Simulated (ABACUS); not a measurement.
# KCl (Sylvite) (Fm-3m) in ABACUS: notebook

The runs below take KCl (Sylvite) through single point, relaxation of cell and atoms, with HCTH407, LDA.

All numbers are computed with ABACUS 3.10.1; they aren't measurements. Logs are shortened: lines on timing, memory, paths and dates and some standing lists are left out, and cuts for length are marked.

**The experiment to reproduce.**

From a printed reference work, monograph, for a bulk crystal of KCl: band gap 8.68 eV.

How close the calculation comes is told below.

## (1) The structure

Symmetry: Fm-3m, No. 225, cubic system. The conventional cell has a = 6.293 Å, b = 6.293 Å, c = 6.293 Å, α = 90.00°, β = 90.00°, γ = 90.00°. Around K (site symmetry m-3m) lie 6 Cl at 3.15 Å. Cl (site symmetry m-3m) has 6 K at 3.15 Å as nearest neighbours.

## (2) Single point, HCTH407

File INPUT:

```
INPUT_PARAMETERS
suffix              KCl
calculation         scf
basis_type          pw
pseudo_dir          ./
symmetry            1
dft_functional      GGA_XC_HCTH_407
ecutwfc             74
pseudo_rcut         10
nspin               1
nbands              18
ks_solver           dav
smearing_method     fd
smearing_sigma      0.00367493
scf_thr             1e-08
scf_nmax            100
mixing_type         broyden
mixing_beta         0.7
cal_force           1
cal_stress          1
out_chg             1
kpar                4
```

File STRU:

```
ATOMIC_SPECIES
K 39.0983 K.upf
Cl 35.4500 Cl.upf

LATTICE_CONSTANT
1.8897261246

LATTICE_VECTORS
0.0000000000 3.1464700000 3.1464700000
3.1464700000 0.0000000000 3.1464700000
3.1464700000 3.1464700000 0.0000000000

ATOMIC_POSITIONS
Direct

K
0.0
1
0.0000000000 0.0000000000 0.0000000000 1 1 1

Cl
0.0
1
0.5000000000 0.5000000000 0.5000000000 1 1 1
```

File KPT:

```
K_POINTS
0
Gamma
6 6 6 0 0 0
```

Potentials or basis: PseudoDojo NC SR 0.5 PBE stringent, plane waves.

Run with:

```console
OMP_NUM_THREADS=1 mpirun -np 4 abacus > log
```

running log:

```text
ABACUS v3.10.1

               Atomic-orbital Based Ab-initio Computation at UStc

 ------------------------------------------------------------------------------------

 READING GENERAL INFORMATION
                           global_out_dir = OUT.KCl/
                           global_in_card = INPUT
                               pseudo_dir = ./
                              orbital_dir =
                                    DSIZE = 4
                                    GSIZE = 1
[... 5 lines left out ...]

 READING ATOM TYPE 1
                               atom label = K
                      L=0, number of zeta = 1
                      L=1, number of zeta = 1
                      L=2, number of zeta = 1
             number of atom for this type = 1

 READING ATOM TYPE 2
                               atom label = Cl
                      L=0, number of zeta = 1
                      L=1, number of zeta = 1
                      L=2, number of zeta = 1
             number of atom for this type = 1

                        TOTAL ATOM NUMBER = 2
DIRECT COORDINATES
    atom                   x                   y                   z     mag                  vx                  vy                  vz
taud_K1            0.0000000000        0.0000000000        0.0000000000  0.0000        0.0000000000        0.0000000000        0.0000000000
taud_Cl1            0.5000000000        0.5000000000        0.5000000000  0.0000        0.0000000000        0.0000000000        0.0000000000

                          Volume (Bohr^3) = 420.434
                             Volume (A^3) = 62.3018

 Lattice vectors: (Cartesian coordinate: in unit of a_0)
                   +0            +3.14647            +3.14647
             +3.14647                  +0            +3.14647
             +3.14647            +3.14647                  +0
 Reciprocal vectors: (Cartesian coordinate: in unit of 2 pi/a_0)
            -0.158908           +0.158908           +0.158908
            +0.158908           -0.158908           +0.158908
            +0.158908           +0.158908           -0.158908
 The esolver type has been set to : ksdft_pw

                PAO radial cut off (Bohr) = 10

 Read in pseudopotential file is K.upf
                     pseudopotential type = NC
          exchange-correlation functional = PBE
                 nonlocal core correction = 1
                        valence electrons = 9
                                     lmax = 2
                           number of zeta = 3
                     number of projectors = 6
                           L of projector = 0
                           L of projector = 0
                           L of projector = 1
                           L of projector = 1
                           L of projector = 2
                           L of projector = 2
 XC functional updated to : GGA_XC_HCTH_407
          exchange-correlation functional = GGA_XC_HCTH_407
                PAO radial cut off (Bohr) = 10

 Read in pseudopotential file is Cl.upf
                     pseudopotential type = NC
          exchange-correlation functional = PBE
                 nonlocal core correction = 1
                        valence electrons = 7
                                     lmax = 2
                           number of zeta = 2
                     number of projectors = 6
                           L of projector = 0
                           L of projector = 0
                           L of projector = 1
                           L of projector = 1
                           L of projector = 2
                           L of projector = 2
 XC functional updated to : GGA_XC_HCTH_407
          exchange-correlation functional = GGA_XC_HCTH_407
     initial pseudo atomic orbital number = 9

 SETUP THE ELECTRONS NUMBER
             electron number of element K = 9
       total electron number of element K = 9
            electron number of element Cl = 7
      total electron number of element Cl = 7
            AUTOSET number of electrons:  = 16
                           occupied bands = 8
                                   NBANDS = 18
                                   NLOCAL = 18

%%%%%%%%%%%%%%%%%%%%%%%%%%%%%%%%%%%%%%%%%%%%%%%%%%%%%%%%%%%%%%%%%%%%%%%%%%%%%%%%%%%%%%%%%%%%%%%%%%%%%%%%%%
 Warning: the number of valence electrons in pseudopotential > 1 for K: [Ar] 4s1
 Pseudopotentials with additional electrons can yield (more) accurate outcomes, but may be less efficient.
 If you're confident that your chosen pseudopotential is appropriate, you can safely ignore this warning.
%%%%%%%%%%%%%%%%%%%%%%%%%%%%%%%%%%%%%%%%%%%%%%%%%%%%%%%%%%%%%%%%%%%%%%%%%%%%%%%%%%%%%%%%%%%%%%%%%%%%%%%%%%

 SETUP THE PLANE WAVE BASIS
 energy cutoff for charge/potential (unit:Ry) = 296
            fft grid for charge/potential = [ 48, 48, 48 ]
                        fft grid division = [ 1, 1, 1 ]
        big fft grid for charge/potential = [ 48, 48, 48 ]
                                     nbxx = 110592
                                     nrxx = 110592

 SETUP PLANE WAVES FOR CHARGE/POTENTIAL
                    number of plane waves = 36085
[... 44 lines left out ...]
                              POINT GROUP = O_h
               POINT GROUP IN SPACE GROUP = O_h

 SETUP K-POINTS
                                    nspin = 1
                   Input type of k points = Monkhorst-Pack(Gamma)
                                   nkstot = 216
                       right hand lattice = 1
(for reciprocal lattice: )
                             BRAVAIS TYPE = 2
                     BRAVAIS LATTICE NAME = 02. Cubic I (body-centered)
                                    ibrav = 2
                       right hand lattice = 1
(for k-lattice: )
                             BRAVAIS TYPE = 2
                     BRAVAIS LATTICE NAME = 02. Cubic I (body-centered)
                                    ibrav = 2
                       right hand lattice = 1
                        ROTATION MATRICES = 48
                               nkstot_ibz = 16
K-POINTS REDUCTION ACCORDING TO SYMMETRY
     IBZ    DIRECT_X    DIRECT_Y    DIRECT_Z  WEIGHT  ibz2bz
       1  0.00000000  0.00000000  0.00000000  0.0046       0
       2  0.16666667  0.16666667  0.16666667  0.0370       1
       3  0.33333333  0.33333333  0.33333333  0.0370       2
       4  0.50000000  0.50000000  0.50000000  0.0185       3
       5  0.16666667  0.16666667  0.00000000  0.0278       7
       6  0.33333333  0.33333333  0.16666667  0.1111       8
[... 8 lines left out ...]
      15  0.50000000  0.33333333 -0.33333333  0.1111      52
      16  0.50000000  0.33333333 -0.16666667  0.0556      58

                               nkstot now = 16
[... K-POINTS DIRECT COORDINATES: 16 rows ...]

           k-point number in this process = 4
       minimum distributed K point number = 4
[... stars of the k points ...]

[... K-POINTS CARTESIAN COORDINATES: 4 rows ...]

[... K-POINTS DIRECT COORDINATES: 4 rows ...]

 SETUP PLANE WAVES FOR WAVE FUNCTIONS
     energy cutoff for wavefunc (unit:Ry) = 74
              fft grid for wave functions = [ 48, 48, 48 ]
                    number of plane waves = 5209
                         number of sticks = 397

 PARALLEL PW FOR WAVE FUNCTIONS
     PROC   COLUMNS(POT)             PW
        1            397           5209
 --------------- sum -------------------
        1            397           5209

 SETUP NONLOCAL PSEUDOPOTENTIALS IN PLANE WAVE BASIS
 K non-local projectors:
 projector 1 L=0
 projector 2 L=0
 projector 3 L=1
 projector 4 L=1
 projector 5 L=2
 projector 6 L=2
 Cl non-local projectors:
 projector 1 L=0
 projector 2 L=0
 projector 3 L=1
 projector 4 L=1
 projector 5 L=2
 projector 6 L=2
      TOTAL NUMBER OF NONLOCAL PROJECTORS = 36

 Init Non-Local PseudoPotential table :
 Init Non-Local-Pseudopotential done.

                                     npwx = 4573

 Make real space PAO into reciprocal space.
       max mesh points in Pseudopotential = 1001
     dq(describe PAO in reciprocal space) = 0.01
                                    max q = 1037

 number of pseudo atomic orbitals for K is 3
WARNING: norm of atomic wavefunction # 3 of atomic type K is 0.990334, renormalized

 number of pseudo atomic orbitals for Cl is 2

 -------------------------------------------
 SELF-CONSISTENT
 -------------------------------------------
                                 init_chg = atomic

 PW ALGORITHM --------------- ION=   1  ELEC=   1--------------------------------

 Notice: Threshold on eigenvalues was too large.
 hsover_error=0.16 > DRHO=0.120071
 Origin diag ethr = 0.01
 New diag ethr = 0.000750445

 Density error is 0.119862518229
                          Error Threshold = 0.000750444849246
----------------------------------------------------------
     Energy           Rydberg                 eV
----------------------------------------------------------
 E_KohnSham     -93.8074804349       -1276.3162489375
 E_Harris       -92.8904686499       -1263.8396635290
 E_Fermi        0.0211658877         0.2879766760
----------------------------------------------------------
[... 51 lines left out ...]
 Density error is 2.38450143015e-09
                          Error Threshold = 3.2720849245e-09
----------------------------------------------------------
     Energy           Rydberg                 eV
----------------------------------------------------------
 E_KohnSham     -93.8372586296       -1276.7214020623
 E_KS(sigma->0) -93.8372586296       -1276.7214020623
 E_Harris       -93.8371293131       -1276.7196426214
 E_band         -9.8881854961        -134.5356656278
 E_one_elec     -29.8361468713       -405.9416038148
 E_Hartree      20.3196837839        276.4634810189
 E_xc           -22.6539154969       -308.2223327690
 E_Ewald        -61.6668800452       -839.0209464975
 E_entropy(-TS) 0.0000000000         0.0000000000
 E_descf        0.0000000000         0.0000000000
 E_exx          0.0000000000         0.0000000000
 E_Fermi        0.2325241397         3.1636532226
----------------------------------------------------------

 charge density convergence is achieved
 final etot is -1276.7214021 eV
 EFERMI = 3.1636532226 eV

 STATE ENERGY(eV) AND OCCUPATIONS    NSPIN == 1
 1/4 kpoint (Cartesian) = 0.0000 0.0000 0.0000 (4573 pws)
       1       -26.7929     0.00925926
       2       -11.3011     0.00925926
       3       -10.1611     0.00925926
       4       -10.1611     0.00925926
       5       -10.1611     0.00925926
       6       0.832619     0.00925926
[... 59 lines left out ...]
       6      -0.108606      0.0370370
[... 10 lines left out ...]
      17        13.1990        0.00000
      18        15.7098        0.00000

------------------------------------------------------------------------------------------
 TOTAL-FORCE (eV/Angstrom)
------------------------------------------------------------------------------------------
                        K1         0.0000000000         0.0000000000         0.0000000000
                       Cl1         0.0000000000         0.0000000000         0.0000000000
------------------------------------------------------------------------------------------

----------------------------------------------------------------
 TOTAL-STRESS (KBAR)
----------------------------------------------------------------
        29.9615566380         0.0000000000         0.0000000000
         0.0000000000        29.9615566380        -0.0000000000
         0.0000000000        -0.0000000000        29.9615566380
----------------------------------------------------------------
 TOTAL-PRESSURE: 29.961557 KBAR

 --------------------------------------------
 !FINAL_ETOT_IS -1276.7214020622991484 eV
 --------------------------------------------
```

Run time: 8.7 s. Hardware: 4 MPI ranks of Intel Xeon Platinum 8259CL at 2.50GHz (Skylake/Cascade Lake), shared host; peak memory 0.4 GiB.

Results:

| Quantity | Value |
| --- | --- |
| Free energy | -1276.7214 eV |
| Pressure | 3.0 GPa |
| Band gap on the k mesh | 5.81 eV, direct |

Levels at points of the mesh, in eV from the valence-band top:
| k point | band 6 | band 7 | band 8 | band 9 | band 10 | band 11 |
| --- | --- | --- | --- | --- | --- | --- |
| (0.00, 0.00, 0.00) | 0.00 | 0.00 | 0.00 | 5.81 | 8.69 | 8.69 |
| (0.50, 0.50, 0.50) | -0.94 | -0.29 | -0.29 | 8.16 | 9.01 | 10.66 |
| (0.50, 0.50, 0.00) | -0.60 | -0.21 | -0.21 | 7.00 | 8.82 | 10.31 |

Caveat: the potentials were made for another functional, which shifts forces and pressure.

## (3) Relaxation of cell and atoms, HCTH407

File run_abacus.py:

```python
"""Relaxation by an ASE optimiser with ABACUS as a small file-based calculator."""
import re
import subprocess
import numpy as np
from ase.calculators.calculator import Calculator, all_changes
from ase.filters import FrechetCellFilter
from ase.io import read
from ase.optimize import BFGSLineSearch
from ase.stress import full_3x3_to_voigt_6_stress
from ase.units import Bohr, GPa

atoms = read("KCl.xyz")
atoms = atoms[(-atoms.numbers).argsort(kind="stable")]  # ABACUS lists atoms element by element
pseudo = {'K': 'K.upf', 'Cl': 'Cl.upf'}
orbital = {}
magmoms = None
kmesh = [6, 6, 6]
params = {
    'suffix': 'KCl',
    'calculation': 'scf',
    'basis_type': 'pw',
    'pseudo_dir': './',
    'symmetry': 1,
    'dft_functional': 'GGA_XC_HCTH_407',
    'ecutwfc': 74,
    'pseudo_rcut': 10,
    'nspin': 1,
    'nbands': 12,
    'ks_solver': 'dav',
    'smearing_method': 'fd',
    'smearing_sigma': 0.00367493,
    'scf_thr': 1e-08,
    'scf_nmax': 100,
    'mixing_type': 'broyden',
    'mixing_beta': 0.7,
    'cal_force': 1,
    'cal_stress': 1,
    'kpar': 4,
}

def write_input(atoms):
    symbols = atoms.get_chemical_symbols()
    elements = list(dict.fromkeys(symbols))
    lines = ["ATOMIC_SPECIES"] + [f"{e} {atoms.get_masses()[symbols.index(e)]:.4f} {pseudo[e]}" for e in elements]
    if orbital:
        lines += ["", "NUMERICAL_ORBITAL"] + [orbital[e] for e in elements]
    lines += ["", "LATTICE_CONSTANT", f"{1 / Bohr:.10f}", "", "LATTICE_VECTORS"]
    lines += [" ".join(f"{x:.10f}" for x in v) for v in atoms.cell]
    lines += ["", "ATOMIC_POSITIONS", "Direct"]
    for e in elements:
        lines += ["", e, "0.0", str(symbols.count(e))]
        for i, p in enumerate(atoms.get_scaled_positions(wrap=False)):
            if symbols[i] == e:
                mag = "" if magmoms is None else " mag " + " ".join(str(x) for x in (magmoms[i] if isinstance(magmoms[i], list) else [magmoms[i]]))
                lines.append(" ".join(f"{x:.10f}" for x in p) + " 1 1 1" + mag)
    open("STRU", "w").write("\n".join(lines) + "\n")
    open("KPT", "w").write("K_POINTS\n0\nGamma\n%d %d %d 0 0 0\n" % tuple(kmesh))
    open("INPUT", "w").write("INPUT_PARAMETERS\n" + "".join(f"{k:<20s}{v}\n" for k, v in params.items()))

class Abacus(Calculator):
    implemented_properties = ["energy", "free_energy", "forces", "stress"]

    def calculate(self, atoms=None, properties=("energy",), system_changes=all_changes):
        super().calculate(atoms, properties, system_changes)
        write_input(self.atoms)
        subprocess.run(['mpirun', '-np', '4', 'abacus'], check=True)
        log = open("OUT.KCl/running_scf.log").read()
        if "charge density convergence is achieved" not in log:
            raise RuntimeError("SCF not converged")
        rows = lambda title, n: np.array([l.split()[-3:] for l in log.split(title)[-1].split("\n")[2:2 + n]], float)
        energy = float(re.findall(r"FINAL_ETOT_IS (\S+)", log)[-1])
        stress = -rows("TOTAL-STRESS", 3) / 10 * GPa  # ABACUS prints kbar, compression positive
        self.results = dict(energy=energy, free_energy=energy, forces=rows("TOTAL-FORCE", len(self.atoms)), stress=full_3x3_to_voigt_6_stress(stress))

atoms.calc = Abacus()
opt = BFGSLineSearch(FrechetCellFilter(atoms), logfile="opt.log", trajectory="relax.traj")
print("optimiser converged:", opt.run(fmax=0.03, steps=60))
```

File KCl.xyz:

```xyz
2
Lattice="0.0000000000 3.1464700000 3.1464700000 3.1464700000 0.0000000000 3.1464700000 3.1464700000 3.1464700000 0.0000000000" Properties=species:S:1:pos:R:3 pbc="T T T"
K      0.0000000000      0.0000000000      0.0000000000
Cl     3.1464700000      3.1464700000      3.1464700000
```

Potentials or basis: PseudoDojo NC SR 0.5 PBE stringent, plane waves.

Run with:

```console
OMP_NUM_THREADS=1 python run_abacus.py > log
```

Wall time 42 s (4 MPI ranks of Intel Xeon Platinum 8259CL at 2.50GHz (Skylake/Cascade Lake), shared host); peak memory 0.44 GiB.

The run converged. Its results:

| Item | Value |
| --- | --- |
| Free energy | -1276.8116 eV |
| Relaxed volume | 36.68 Å³/atom |
| Relaxed cell | a = 4.699 Å, b = 4.699 Å, c = 4.699 Å, α = 60.00°, β = 60.00°, γ = 60.00° |
| Space group after relaxing (to 0.05 Å) | Fm-3m (No. 225) |
| Energy gained by relaxing | 45.1 meV/atom |
| Ionic steps | 4 |
| Pressure after relaxing | 0.0 GPa |
| Band gap on the k mesh | 5.12 eV, direct |

Step by step:
```tsv
step	energy change (eV)	largest force (eV/Å)	pressure (GPa)	volume (Å³)
1	0.0000	0.0000	3.00	62.30
2	-0.0717	0.0000	1.17	68.00
3	-0.0898	0.0000	0.16	72.53
4	-0.0902	0.0000	0.01	73.35
```

Final structure:
```cif
data_structure
_symmetry_space_group_name_H-M 'P 1'
_symmetry_Int_Tables_number 1
_cell_length_a 4.6987
_cell_length_b 4.6987
_cell_length_c 4.6987
_cell_angle_alpha 60.000
_cell_angle_beta 60.000
_cell_angle_gamma 60.000
_cell_volume 73.35
loop_
_atom_site_label
_atom_site_type_symbol
_atom_site_fract_x
_atom_site_fract_y
_atom_site_fract_z
_atom_site_occupancy
K1 K 0.00000 0.00000 0.00000 1
Cl1 Cl 0.50000 0.50000 0.50000 1
```

Levels at points of the mesh, in eV from the valence-band top:
| k point | band 6 | band 7 | band 8 | band 9 | band 10 | band 11 |
| --- | --- | --- | --- | --- | --- | --- |
| (0.00, 0.00, 0.00) | 0.00 | 0.00 | 0.00 | 5.12 | 8.46 | 8.46 |
| (0.50, 0.50, 0.50) | -0.72 | -0.20 | -0.20 | 7.52 | 8.21 | 10.04 |
| (0.50, 0.50, 0.00) | -0.50 | -0.17 | -0.17 | 6.93 | 8.01 | 9.53 |

Caveat: the volume moved by over 15 %; the potentials were made for another functional, which shifts forces and pressure; the volume moved by +18 % from the deposited cell, more than functionals usually miss.

(Continued in part 2 of 2.)
